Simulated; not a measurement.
**As in place of N across 4 hosts**

Each run holds one such defect in a supercell of its host and relaxes the ions at the host's lattice; DFT with the program (plane waves and PAW, scalar-relativistic, PBE). A charged cell has a uniform background.

| host | source of the cell | atoms in the cell | neighbours in the host (Å) | after relaxing (Å) | change (%) | gap on the mesh (eV) |
| --- | --- | --- | --- | --- | --- | --- |
| BN (P6_3/mmc) | COD | 36 | 3 B at 1.47 | 1.75 | +19.3 | 2.7 |
| BN (F-43m, zinc blende) | COD | 54 | 4 B at 1.57 | 1.80 | +15.2 | 3.3 |
| Si3N4 (P6_3/m) | COD | 42 | 3 Si at 1.73 | 2.11 | +22.3 | 2.0 |
| AlN (P6_3mc, wurtzite) | COD | 48 | 4 Al at 1.89 | 2.20–2.26 | +17.2 | 2.6 |
| GaN (P6_3mc, wurtzite) | COD | 48 | 4 Ga at 1.93–1.99 | ? | ? | ? |

Q: Estimate the withheld values for GaN (P6_3mc, wurtzite).

A: after relaxing (Å): 2.22–2.25; change (%): +14.7; gap on the mesh (eV): 1.1. The neighbours move outwards in every host. The change is +22.3 % in Si3N4 (P6_3/m) at one end and +14.7 % in GaN (P6_3mc, wurtzite) at the other. The rank correlation of the change with the host's own bond length is -0.50.

A straight line through the other 4 rows, relaxed distance = -0.020 + 1.197 × host's bond length (rms miss 0.04 Å), gives 2.31 Å for host's bond length = 1.94, outside the range of the rows; the run gives 2.23 Å, 0.08 Å below it.

The perfect cells hold 36 to 54 atoms, so the defects feel their images. The calculated pressure of the neutral cells reaches 20 GPa. The atoms started on their sites, so minima off the site may be missed. Runs in which the defect rebuilt its surroundings (a neighbour moved by more than 0.75 Å, or the shell split) are left out, so the table shows the tamer cases.

Cost: 5 timed runs behind this (inputs of 36 to 54 atoms) took 40 s to 4.7 min of wall time each (median 2.3 min), on 1 to 4 threads of various Arm Neoverse and Intel Xeon processors. Launch command of the longest: `dft run input.yaml --threads 4 --pin off --max-ram 8192MiB --backend cpu --events-out ev --progress --plain --runs-dir out`. The machines were shared with other jobs. The program was a development build.
